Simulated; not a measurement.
## AlCu3 under changes of volume

One of the cells (12.044 Å³/atom); the others are scaled copies at fixed shape and fractional positions:

```
Cu Al
1.0
     0.00000    2.88801    2.88801
     2.88801    0.00000    2.88801
     2.88801    2.88801    0.00000
Cu Al
3 1
Direct
  0.75000 0.75000 0.75000
  0.25000 0.25000 0.25000
  0.50000 0.50000 0.50000
  0.00000 0.00000 0.00000
```

The cell comes from a database or a generator and needn't be the stable form of this composition.

| Property | Result |
| --- | --- |
| Program | unnamed code |
| Functional | PBE |
| Potentials or basis | built-in PAW |
| Cutoff | 420 eV (not typed: the program's choice for these potentials) |
| k mesh | 8 × 8 × 8 |
| Occupations | fermi-dirac, width 0.05 eV |
| Spin | no spin polarisation |

```tsv
volume (Å³/atom)	energy over the lowest point (meV/atom)	pressure (GPa)
11.321	59.14	17.2
11.562	36.47	13.0
11.803	?	?
12.044	8.56	5.8
12.285	2.12	2.8
12.526	0.00	0.1
12.767	1.76	-2.3
```

Task: What does the run at 11.803 Å³/atom give?

Result: Energy over the lowest point 19.81 meV/atom; pressure 9.2 GPa.

Worked out: A Birch-Murnaghan fit of order 3 (a polynomial in V^(-2/3)) to the other rows has its minimum at 12.53 Å³/atom with B0 = V·E''(V) = 133 GPa and B' = 4.7. It gives 19.82 meV/atom at 11.803 Å³/atom, against the run's 19.81, and -dE/dV = 9.2 GPa, against 9.2.

Energies are extrapolated to zero smearing.

Time and hardware: 7 timed runs behind this (PBE single point; inputs of 4 atoms) needed 1.1 to 1.7 s of wall time each (median 1.1 s), on 2 threads of Arm Neoverse V2. Launch command: `dft run input.yaml --threads 2 --pin off --max-ram 5120MiB --backend cpu --events-out ev --progress --plain --runs-dir out`. The hosts were shared, so the times are rough. The program was a development build.
